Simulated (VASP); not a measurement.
The system is Si.

```xyz
2
Lattice="0.0000 2.7176 2.7176 2.7176 0.0000 2.7176 2.7176 2.7176 0.0000" Properties=species:S:1:pos:R:3 pbc="T T T"
Si    2.7176    2.7176    2.7176
Si    4.0764    4.0764    4.0764
```

Base run:

| Item | Value |
| --- | --- |
| Program | VASP 6.6.1 |
| Functional | PBEsol |
| Potentials or basis | VASP PAW PBE potentials, release 64 (Si) |
| Cutoff | 700 eV |
| k mesh | 14 × 14 × 14 |
| Occupations | gaussian, width 0.02 eV |
| Spin | no spin polarisation |

Its results: band gap on the k mesh 0.46 eV, indirect (least direct gap 2.52 eV); pressure 0.0 GPa.

After a change of settings the same cell gave: band gap on the k mesh 0.78 eV, indirect (least direct gap 2.76 eV); pressure 0.2 GPa. Which change was it?
A. cutoff from 700 eV to 900 eV
B. cutoff from 700 eV to 520 eV; occupations from gaussian, width 0.02 eV to gaussian, width 0.5 eV
C. cutoff from 700 eV to 520 eV; k mesh from 14 × 14 × 14 to 20 × 20 × 20
D. functional from PBEsol to r2SCAN; cutoff from 700 eV to 520 eV; further incar settings from ALGO = Fast; EDIFF = 1e-07; NBANDS = 11 to ALGO = Normal; EDIFF = 1e-07; NBANDS = 11

D.

Caveats: the PAW data sets were made with another functional, which shifts forces and pressure a little; the cell was measured hot, at 618 K.

Wall time of the runs with 2 atoms in the input: PBEsol single point (4 runs), 43 to 73 s each; r2SCAN single point, 2.6 min. They ran on one MPI rank of Intel Xeon Platinum 8559C (Emerald Rapids). Launch command: `mpirun -np 1 vasp_std > vasp.out`. This isn't a like-for-like benchmark. The hosts were shared, so the times are rough.
